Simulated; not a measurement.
**P2W: equation of state with PBEsol**

The system is P2W.

```
W P
1.0
     4.25000   -1.58400    0.00000
     4.25000    1.58400    0.00000
    -3.66134    0.00000    6.50659
W P
2 4
Direct
  0.15820 0.15820 0.70650
  0.84180 0.84180 0.29350
  0.40120 0.40120 0.60320
  0.59880 0.59880 0.39680
  0.86200 0.86200 0.97590
  0.13800 0.13800 0.02410
```

| Item | Value |
| --- | --- |
| Program | unnamed code |
| Task | equation of state |
| Functional | PBEsol |
| Potentials or basis | built-in PAW |
| Cutoff | 420 eV |
| Density cutoff | 1680 eV |
| k mesh | 9 × 9 × 4 |
| Occupations | fermi-dirac, width 0.05 eV |
| Spin | no spin polarisation |

```json
{
  "Equilibrium volume": "14.43 Å³/atom",
  "Bulk modulus at fixed shape and positions": "218 GPa",
  "Pressure derivative of the bulk modulus": "4.4"
}
```

Energy against volume, from the lowest point:
```tsv
volume (Å³/atom)	energy (meV/atom)
13.725	25.09
14.017	7.85
14.309	0.00
14.601	0.57
14.893	8.69
15.185	23.56
15.477	44.50
```

All runs of the series together: 86 s on 2 threads of AMD EPYC 7R43 64-Core Processor (Zen 3), on a shared host.

Caveat: the cell was scaled at fixed shape and fractional positions, which overstates the stiffness of a crystal with free parameters, most of all of layers and chains. The run has no spin-orbit coupling, so splittings on W are missing.
